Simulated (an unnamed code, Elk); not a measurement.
Files that Elk wrote for WSe$_{2}$, in atomic units. All numbers below come from DFT, PBE, all-electron APW+lo, Dirac cores, scalar-relativistic bands (Elk 11.2.3 with local patches).

```
CELL_PARAMETERS angstrom
3.29000 0.00000 0.00000
-1.64500 2.84922 0.00000
0.00000 0.00000 12.97000
ATOMIC_POSITIONS crystal
W 0.33333 0.66667 0.25000
W 0.66667 0.33333 0.75000
Se 0.33333 0.66667 0.62100
Se 0.66667 0.33333 0.12100
Se 0.33333 0.66667 0.87900
Se 0.66667 0.33333 0.37900
```

The cell is COD entry 9009146, as deposited and not checked against the literature; nothing was relaxed.

Numerical set-up: a Γ-centred 10×10×3 k mesh, Fermi–Dirac smearing of 0.0272 eV, R·Kmax = 7.5 on the mean sphere radius, lmax = 10, no spin polarisation; the unnamed code's LAPW agrees with Elk's plain run of this crystal within 0.15 eV in the gap (where the two part, Elk's levels and gaps are left out).

EVALCORE.OUT

```
Species :    1 (W), atom :    1
 n =  1, l =  0, k =  1 :   -2549.953534    
 n =  2, l =  0, k =  1 :   -439.4162213    
 n =  2, l =  1, k =  1 :   -420.1359531    
 n =  2, l =  1, k =  2 :   -370.4165231    
 n =  3, l =  0, k =  1 :   -100.8216543    
 n =  3, l =  1, k =  1 :   -92.24579920    
 n =  3, l =  1, k =  2 :   -81.49374074    
 n =  3, l =  2, k =  2 :   -67.07615330    
 n =  3, l =  2, k =  3 :   -64.73820401    
 n =  4, l =  0, k =  1 :   -20.41084701    
 n =  4, l =  1, k =  1 :   -16.85542030    
 n =  4, l =  1, k =  2 :   -14.36377743    
 n =  4, l =  2, k =  2 :   -8.530051388    
 n =  4, l =  2, k =  3 :   -8.070969136    
Species :    1 (W), atom :    2
 n =  1, l =  0, k =  1 :   -2549.953534    
 n =  2, l =  0, k =  1 :   -439.4162213    
 n =  2, l =  1, k =  1 :   -420.1359531    
 n =  2, l =  1, k =  2 :   -370.4165231    
 n =  3, l =  0, k =  1 :   -100.8216543    
 n =  3, l =  1, k =  1 :   -92.24579920    
 n =  3, l =  1, k =  2 :   -81.49374074    
 n =  3, l =  2, k =  2 :   -67.07615330    
 n =  3, l =  2, k =  3 :   -64.73820401    
 n =  4, l =  0, k =  1 :   -20.41084701    
 n =  4, l =  1, k =  1 :   -16.85542030    
 n =  4, l =  1, k =  2 :   -14.36377743    
 n =  4, l =  2, k =  2 :   -8.530051388    
 n =  4, l =  2, k =  3 :   -8.070969136    
Species :    2 (Se), atom :    1
 n =  1, l =  0, k =  1 :   -458.8857388    
 n =  2, l =  0, k =  1 :   -58.51802077    
 n =  2, l =  1, k =  1 :   -52.44181527    
 n =  2, l =  1, k =  2 :   -50.90712317    
 n =  3, l =  0, k =  1 :   -7.326054152    
 n =  3, l =  1, k =  1 :   -5.248443219    
 n =  3, l =  1, k =  2 :   -5.032712102    
Species :    2 (Se), atom :    2
 n =  1, l =  0, k =  1 :   -458.8857388    
 n =  2, l =  0, k =  1 :   -58.51802077    
 n =  2, l =  1, k =  1 :   -52.44181527    
 n =  2, l =  1, k =  2 :   -50.90712317    
 n =  3, l =  0, k =  1 :   -7.326054152    
 n =  3, l =  1, k =  1 :   -5.248443219    
 n =  3, l =  1, k =  2 :   -5.032712102    
Species :    2 (Se), atom :    3
 n =  1, l =  0, k =  1 :   -458.8857388    
 n =  2, l =  0, k =  1 :   -58.51802077    
 n =  2, l =  1, k =  1 :   -52.44181527    
 n =  2, l =  1, k =  2 :   -50.90712317    
 n =  3, l =  0, k =  1 :   -7.326054152    
 n =  3, l =  1, k =  1 :   -5.248443219    
 n =  3, l =  1, k =  2 :   -5.032712102    
Species :    2 (Se), atom :    4
 n =  1, l =  0, k =  1 :   -458.8857388    
 n =  2, l =  0, k =  1 :   -58.51802077    
 n =  2, l =  1, k =  1 :   -52.44181527    
 n =  2, l =  1, k =  2 :   -50.90712317    
 n =  3, l =  0, k =  1 :   -7.326054152    
 n =  3, l =  1, k =  1 :   -5.248443219    
 n =  3, l =  1, k =  2 :   -5.032712102
```

**Question.** The reference level, the valence-band top, lies at 0.32192 Ha. How far below it, in eV, is the 4p3/2 level of the first atom?

**Answer.** 399.62 eV.

Wall time of the runs with 6 atoms in the input: unnamed code, 90 s on 2 threads of Intel Xeon 6975P-C (Granite Rapids). The hosts were shared, so the times are rough. The unnamed code was a development build.
